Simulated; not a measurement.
# Lattice vibrations of BP at Γ at 8 GPa

Theory: DFT LDA, scalar-relativistic, plane waves, PAW. Plane waves to 420 eV; Γ-centred k mesh 12×12×8; fixed occupations. No spin polarisation. Phonons by linear response, acoustic sum rule imposed.

The cell, relaxed at 8 GPa:
```
B P
1.0
     3.11379    0.00000    0.00000
    -1.55690    2.69662    0.00000
     0.00000    0.00000    5.17042
B P
2 2
Direct
  0.66667 0.33333 0.50062
  0.33333 0.66667 0.00062
  0.66667 0.33333 0.87438
  0.33333 0.66667 0.37438
```

Other phases may be more stable at this pressure. The bands were filled as in an insulator; under compression the gap may have closed between mesh points.

Task: Give the high-frequency dielectric tensor ε∞.

Result:
```
8.99 0.00 0.00
0.00 8.99 0.00
0.00 0.00 9.45
```

Task: Give the Born effective charges.

Result:
```csv
atom,Z*xx,Z*yy,Z*zz,mean
B (atom 1),-0.79,-0.79,-0.81,-0.80
P (atom 3),0.79,0.79,0.81,0.80
```

Task: How large is the static dielectric tensor with the ions free to move, and what share of it is ionic?

Result:
```
9.2 0.0 0.0
0.0 9.2 0.0
0.0 0.0 9.7
```
The ions give 3 % of its trace.

This wurtzite form isn't the usual stable structure of the compound at low pressure.

Cost: 1 run of about 2 core-minutes, on Intel Xeon Platinum 8488C (Sapphire Rapids) (shared hosts).